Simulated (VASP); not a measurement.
NaMgF3:

```
Mg Na F
1.0
     3.95084    0.00000    0.00000
     0.00000    3.95084    0.00000
     0.00000    0.00000    3.95084
Mg Na F
1 1 3
Direct
  0.50000 0.50000 0.50000
  0.00000 0.00000 0.00000
  0.00000 0.50000 0.50000
  0.50000 0.00000 0.50000
  0.50000 0.50000 0.00000
```

The cell comes from a database or a generator and needn't be the stable form of this composition.

- Program: VASP 6.6.1
- Task: relaxation of cell and atoms
- Functional: PBEsol
- Potentials or basis: VASP PAW PBE potentials, release 64 (Mg, Na_pv, F)
- Cutoff: 600 eV
- k mesh: 6 × 6 × 6
- Occupations: gaussian, width 0.02 eV
- Spin: no spin polarisation

At the start: pressure -2.9 GPa; volume 12.33 Å³/atom.

Question: How do energy, volume and symmetry change on relaxing?

Answer: Over 3 steps the energy falls by 4.8 meV/atom and the volume is 11.84 Å³/atom (-4.0 %); space group Pm-3m (No. 221, to 0.05 Å).

The path:
| step | energy change (eV) | largest force (eV/Å) | pressure (GPa) | volume (Å³) |
| --- | --- | --- | --- | --- |
| 1 | 0.0000 | 0.0000 | -2.90 | 61.67 |
| 2 | -0.0228 | 0.0000 | -0.67 | 59.69 |
| 3 | -0.0241 | 0.0000 | -0.11 | 59.22 |

Final structure:
```xyz
5
Lattice="3.8979 0.0000 0.0000 0.0000 3.8979 0.0000 0.0000 0.0000 3.8979" Properties=species:S:1:pos:R:3 pbc="T T T"
Mg    1.9490    1.9490    1.9490
Na    0.0000    0.0000    0.0000
F     0.0000    1.9490    1.9490
F     1.9490    0.0000    1.9490
F     1.9490    1.9490    0.0000
```

Caveat: the PAW data sets were made with another functional, which shifts forces and pressure a little.

Timing: the PBEsol cell relaxation behind this (5 atoms in its input) needed 33 s of wall time on 2 MPI ranks of AMD EPYC 7R13 (Zen 3). The command was `mpirun -np 2 vasp_std > vasp.out`. The host was shared, so the time is rough.
